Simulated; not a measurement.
A run of the program:

Contents of input.yaml:

```yaml
crystal:
  lattice:
    - [-2.2091002829, 2.2091002829, 5.0340986625]
    - [2.2091002829, -2.2091002829, 5.0340986625]
    - [2.2091002829, 2.2091002829, -5.0340986625]
  atoms:
    - { symbol: Ir, position: [0.76079667, 0.76079667, 0.0], spin: 2.1 }
    - { symbol: Ce, position: [0.42208363, 0.42208363, 0.0], spin: 2.5 }
    - { symbol: Ge, position: [0.99891596, 0.99891596, 0.0] }
    - { symbol: Ge, position: [0.65626588, 0.15626588, 0.5] }
    - { symbol: Ge, position: [0.15626588, 0.65626588, 0.5] }
hamiltonian:
  xc: pbesol
  pseudopotentials: { kind: paw }
magnetization:
  spin_polarized: true
kpoints:
  mp_grid: { grid: [9, 9, 9] }
scf:
  occupations: { method: fermi_dirac, width: 0.05 }
output:
  forces: true
  stress: true
  eigenvalues: true
```

Potentials or basis: built-in PAW.

Command:

```sh
$ dft run input.yaml --threads 2 --pin off --max-ram 5632MiB --backend cpu --events-out ev --progress --plain --runs-dir out
```

Hardware: 2 threads of Arm Neoverse V2, on a shared host.

Question: Estimate the wall time of this run.

Answer: Run time: 77 s on 2 threads of Arm Neoverse V2 (shared host), peak memory 0.76 GiB. Counts: scf iterations 15, plane waves 1945, k points 75, bands 46.
